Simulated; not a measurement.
## Sensitivity of the gradients in BaH₂ to the input

This input was run with an electronic-structure code:

```yaml
crystal:
  lattice:
    - [6.84279802, 0.0, 0.0]
    - [0.0, 4.1782928, 0.0]
    - [0.0, 0.0, 7.89075743]
  atoms:
    - { symbol: Ba, position: [0.76051959, 0.25, 0.38711371] }
    - { symbol: Ba, position: [0.23948041, 0.75, 0.61288629] }
    - { symbol: Ba, position: [0.26051959, 0.25, 0.11288629] }
    - { symbol: Ba, position: [0.73948041, 0.75, 0.88711371] }
    - { symbol: H, position: [0.52816109, 0.25, 0.68082278] }
    - { symbol: H, position: [0.47183891, 0.75, 0.31917722] }
    - { symbol: H, position: [0.02816109, 0.25, 0.81917722] }
    - { symbol: H, position: [0.97183891, 0.75, 0.18082278] }
    - { symbol: H, position: [0.35491605, 0.75, 0.92843047] }
    - { symbol: H, position: [0.64508395, 0.25, 0.07156953] }
    - { symbol: H, position: [0.85491605, 0.75, 0.57156953] }
    - { symbol: H, position: [0.14508395, 0.25, 0.42843047] }
kpoints:
  mp_grid: { grid: [6, 10, 6], shift: [0.5, 0.5, 0.5] }
scf:
  occupations: { method: fermi_dirac, width: 0.02 }
hamiltonian:
  xc: pbe
  pseudopotentials: { kind: paw, frozen_core: stored }
output:
  forces: true
  stress: true
  populations: true
  efg: { quadrupole_moments_barn: { Ba: 0.236, H: 0.00285783 } }
total_charge: 1
```

It converged. Of its output the block on the nuclei alone is shown, without the SCF iterations, energies, forces and stress (one atom of each set):

```
--- PAW observables at the nuclei: V_zz in 10²¹ V/m², potentials from the cell's mean, atoms counted from 1 ---
  atom   1  Ba V_zz =    +6.089745   η = 0.2965   by run symmetry: allowed   C_q = +34.7509 MHz
            electrostatic potential = -9620.531361 V   contact ρ = none
  atom   5  H  V_zz =    -0.030863   η = 0.2464   by run symmetry: allowed   C_q = -0.0021 MHz
            electrostatic potential = -42.625367 V   contact ρ = none
  atom   9  H  V_zz =    +0.054583   η = 0.5309   by run symmetry: allowed   C_q = +0.0038 MHz
            electrostatic potential = -43.325211 V   contact ρ = none
```

(1) Can these gradients be trusted, and how do they compare with a run on standard settings?

## Answers

(1) Only as results of these settings. Against the standard input the change is `total_charge`: not typed → 1; `kpoints.mp_grid.shift`: not typed → [0.5, 0.5, 0.5]; `kpoints.mp_grid.grid`: [4, 7, 4] → [6, 10, 6]. A site carries the number of its first atom; V_zz in 10²¹ V/m².

```csv
site,V_zz standard,η standard,V_zz here,η here
Ba,4.95,0.88,6.09,0.30
H5,-0.027,0.34,-0.031,0.25
H9,0.057,0.52,0.055,0.53
```

The largest change of V_zz is on Ba, from 4.95 to 6.09. In per cent, |V_zz| changes by +23 on Ba (all sites that start above 2). On Ba V_xx and V_yy change places (or their axes turn by over 50°), so the two values of η hide a larger change. The changed cell holds a charge of +1 on a uniform background, so it isn't the neutral crystal. It has an odd number of electrons and no spin polarisation, so the extra carrier is shared by both spins and spread out, where a real one carries spin and can localise. The gap no longer holds the Fermi energy in the changed run, so its gradients also hang on the k-mesh and the smearing. SCF iterations: 6 and 8.

On the reference run: Without spin–orbit coupling (the program notes it for Ba) the gradients can shift by some per cent, and by up to a factor of two, as the program warns.

Timing: of two timed runs behind this (inputs of 12 atoms), the shorter took 16 s of wall time and the longer 23 s, on one thread of Intel Xeon Platinum 8375C (Ice Lake). Launch command: `dft run input.yaml --threads 1 --pin off --max-ram 3072MiB --backend cpu --events-out ev --progress --plain --runs-dir out`. The hosts were shared, and the program was a development build.
